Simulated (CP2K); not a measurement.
The system is CuAu.

```
Au Cu
1.0
     4.57073    0.00000    0.00000
     3.65953    2.73850    0.00000
     3.65953    1.21766    2.45289
Au Cu
1 1
Direct
  0.00000 0.00000 0.00000
  0.50000 0.50000 0.50000
```

The cell comes from a database or a generator and needn't be the stable form of this composition.

| Item | Value |
| --- | --- |
| Program | CP2K 2026.2 |
| Task | single point |
| Functional | PBE |
| Potentials or basis | POTENTIAL_UZH Au GTH-PBE-q11, Cu GTH-PBE-q11; TZVP-MOLOPT-PBE-GTH basis |
| Density cutoff | 6803 eV |
| k mesh | 11 × 11 × 11 |
| Occupations | fermi-dirac, width 0.05 eV |
| Spin | no spin polarisation |

On this cell: pressure 2.8 GPa; largest force under 0.003 eV/Å; band gap on the k mesh none (metal or under the smearing width).

The same run follows on a disturbed copy (atoms moved at random, drawn with an rms of 0.05 Å):

```
CELL_PARAMETERS angstrom
4.57073 0.00000 0.00000
3.65953 2.73850 0.00000
3.65953 1.21766 2.45289
ATOMIC_POSITIONS crystal
Au 0.99828 0.01213 0.98768
Cu 0.50074 0.50143 0.49993
```

Question: What does the disturbed cell give?

Answer: The energy (extrapolated to zero smearing) moves by +1.1 meV/atom; pressure 2.9 GPa; largest force 0.155 eV/Å; band gap on the k mesh none (metal or under the smearing width).

Forces on the atoms (eV/Å):
```
Au   0.131  0.001  0.084
Cu  -0.128  0.000 -0.083
```

Stress tensor (GPa, compression positive):
```
3.70 0.37 0.30
0.37 2.55 0.07
0.30 0.07 2.45
```

Caveats: the basis of atomic orbitals isn't converged, which shifts pressures, moduli and gaps.

Time and hardware: of two timed runs behind this (PBE single point; inputs of 2 atoms), the shorter needed 13 min of wall time and the longer 16 min, on one thread of AMD EPYC 7R43 (Zen 3). Launch command: `OMP_NUM_THREADS=1 cp2k.psmp -i cuau_scf.inp -o cuau_scf.out`. The hosts were shared with other jobs, which can slow a run.
